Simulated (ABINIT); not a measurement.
Crystal: NbRu3.

```
CELL_PARAMETERS angstrom
3.88511 0.00000 0.00000
0.00000 3.88511 0.00000
0.00000 0.00000 3.88511
ATOMIC_POSITIONS crystal
Ru 0.50000 0.00000 0.50000
Ru 0.50000 0.50000 0.00000
Ru 0.00000 0.50000 0.50000
Nb 0.00000 0.00000 0.00000
```

The cell comes from a database or a generator and needn't be the stable form of this composition.

```yaml
Program: ABINIT 10.8.3 (patched build)
Task: single point
Functional: PBEsol
Potentials_or_basis: PseudoDojo NC SR PBEsol v0.4.1 standard
Cutoff: 1143 eV
k_mesh: 7 × 7 × 7
Occupations: fermi-dirac, width 0.05 eV
Spin: no spin polarisation
```

On this cell: pressure -7.0 GPa; largest force zero by symmetry; band gap on the k mesh none (metal or under the smearing width).

The same run follows on a disturbed copy (atoms moved at random, drawn with an rms of 0.05 Å):

```
Ru Nb
1.0
     3.88511    0.00000    0.00000
     0.00000    3.88511    0.00000
     0.00000    0.00000    3.88511
Ru Nb
3 1
Cartesian
  1.9348 -0.0030 1.9360
  1.9630 1.9717 -0.0410
  -0.0230 1.9328 1.9018
  0.0051 -0.0873 -0.0118
```

Question: What changes?

Answer: The energy (extrapolated to zero smearing) moves by +12.7 meV/atom; pressure -6.3 GPa; largest force 0.739 eV/Å; band gap on the k mesh none (metal or under the smearing width).

Forces in eV/Å, atoms in the order of the input:
```
Ru   0.027  0.114 -0.193
Ru  -0.259 -0.620  0.123
Ru   0.212 -0.228  0.158
Nb   0.019  0.733 -0.088
```

Stress tensor (GPa, compression positive):
```
-6.27  0.21 -0.02
 0.21 -6.26 -0.33
-0.02 -0.33 -6.27
```

Timing: of two timed runs behind this (PBEsol single point; inputs of 4 atoms), the shorter needed 41 s of wall time and the longer 6.4 min, on 4 MPI ranks of Arm Neoverse V2. Launch command: `mpirun --bind-to none -np 4 abinit run.abi > log 2>&1`. The hosts were shared, so the times are rough.
